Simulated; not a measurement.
**TaN: the effect of functional**

Crystal: TaN.

```xyz
2
Lattice="0.0000 2.1662 2.1662 2.1662 0.0000 2.1662 2.1662 2.1662 0.0000" Properties=species:S:1:pos:R:3 pbc="T T T"
Ta    2.1662    2.1662    2.1662
N     0.0000    0.0000    0.0000
```

The cell comes from a database or a generator and needn't be the stable form of this composition.

The cell isn't the ideal one: volume scaled by 0.94.

Alike in all runs:

- Program: an electronic-structure code
- Task: single point
- Potentials or basis: all-electron LAPW, scalar-relativistic
- Cutoff: 372 eV (chosen from the basis error)
- Basis error allowed: 0.001 eV/atom
- k mesh: 10 × 10 × 10
- Occupations: fermi-dirac, width 0.05 eV
- Spin: no spin polarisation

```tsv
functional	pressure (GPa)
LDA	4.0
PBEsol	11.2
r2SCAN	?
```

Task: What does the run with functional r2SCAN give?

Result: Pressure 16.8 GPa.

Wall-clock times with 2 atoms in the input: LDA single point, 13 s; PBEsol single point, 13 s; r2SCAN single point, 17 s. They ran on one thread of Arm Neoverse V1. Each time covers all that its run computed. The hosts were shared, and the program was a development build.
